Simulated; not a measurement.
## Ti2C: the effect of target pressure

Ti2C:

```
Ti C
1.0
     1.54070    0.88952    4.81377
    -1.54070    0.88952    4.81377
     0.00000   -1.77905    4.81377
Ti C
2 1
Cartesian
  0.0000 0.0000 10.8960
  0.0000 0.0000 3.5453
  0.0000 0.0000 7.2207
```

The cell comes from a database or a generator and needn't be the stable form of this composition.

Alike in all runs:

| Item | Value |
| --- | --- |
| Program | unnamed code |
| Task | relaxation of cell and atoms |
| Functional | PBEsol |
| Potentials or basis | built-in PAW |
| Cutoff | 420 eV (not typed: the program's choice for these potentials) |
| k mesh | 10 × 10 × 10 |
| Occupations | fermi-dirac, width 0.05 eV |
| Spin | no spin polarisation |

Each run relaxes the cell or the atoms first.

```csv
target pressure,relaxed volume (Å³/atom)
0 GPa,12.84
2 GPa,12.67
5 GPa,?
10 GPa,12.08
20 GPa,11.51
30 GPa,11.05
```

Q: What does the run with target pressure 5 GPa give?

A: Relaxed volume 12.42 Å³/atom.

Worked out: In Murnaghan's law V^(-B') rises as a straight line in P. The other rows fit best with B' = 4.1, V0 = 12.84 Å³/atom and B0 = 145 GPa, which gives 12.43 Å³/atom at 5 GPa, against the run's 12.42.

Caveats: the plane-wave basis is chosen anew once the cell has moved, so the energies of steps on either side of that aren't comparable; the PAW data sets come from PBE, with cores solved anew for the run's functional, which leaves a small shift of forces and pressure; the volume moved by over 15 % (some runs).

Timing: 6 timed runs behind this (PBEsol cell relaxation; inputs of 3 atoms) took 34 to 46 s of wall time each (median 44 s), on 2 threads of Intel Xeon at 2.5 GHz (Skylake/Cascade Lake). Launch command: `dft run input.yaml --threads 2 --pin off --max-ram 5632MiB --backend cpu --events-out ev --progress --plain --runs-dir out`. The hosts were shared, so the times are rough. The program was a development build.
